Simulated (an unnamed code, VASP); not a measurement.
Two plane-wave programs on RbCl

```
CELL_PARAMETERS angstrom
3.93597 0.00000 0.00000
0.00000 3.93597 0.00000
0.00000 0.00000 3.93597
ATOMIC_POSITIONS crystal
Rb 0.00000 0.00000 0.00000
Cl 0.50000 0.50000 0.50000
```

Measurements of this composition are mostly on another form, of space group No. 225.

Alike in both runs: task single point; functional PBE; k mesh 4 × 4 × 4; occupations gaussian, width 0.1 eV; no spin polarisation.

|  | VASP | unnamed code |
| --- | --- | --- |
| version | VASP 6.6.1 | unnamed code |
| potentials or method | VASP PAW PBE potentials, release 64 (Rb_sv, Cl) | scalar-relativistic, plane waves, PAW |
| plane-wave cutoff (eV) | 520 | 420 |
| valence electrons in the cell | 16 | 16 |

```tsv
	VASP	unnamed code	unnamed code less VASP
gap on the k mesh at the Fermi level (eV)	4.97	4.97	+0.002
least direct gap on the mesh (eV)	5.06	5.06	+0.001
pressure (GPa)	1.0	0.9	-0.01
```

With one functional, cell and mesh, what is left measures potentials, basis and numerics.

A k mesh can miss the band edges. A hybrid or GW would open this gap; PBE tends to underestimate it.

Time and hardware:

|  | VASP | unnamed code |
| --- | --- | --- |
| wall time | not given | 1.8 s |
| run on | 1 core | 1 thread |
| processor | Intel Xeon Platinum 8488C (Sapphire Rapids) | not recorded |
| launch command | `mpirun -np 1 vasp_std > vasp.out` | `dft run input.yaml --threads 1 --pin off --max-ram 1331MiB --backend cpu --events-out ev --progress --plain --runs-dir out` |

Each run was timed once on a shared host, so it is rough. A time includes anything else that the run computed. The unnamed code was a development build. These times show the scale of the cost.
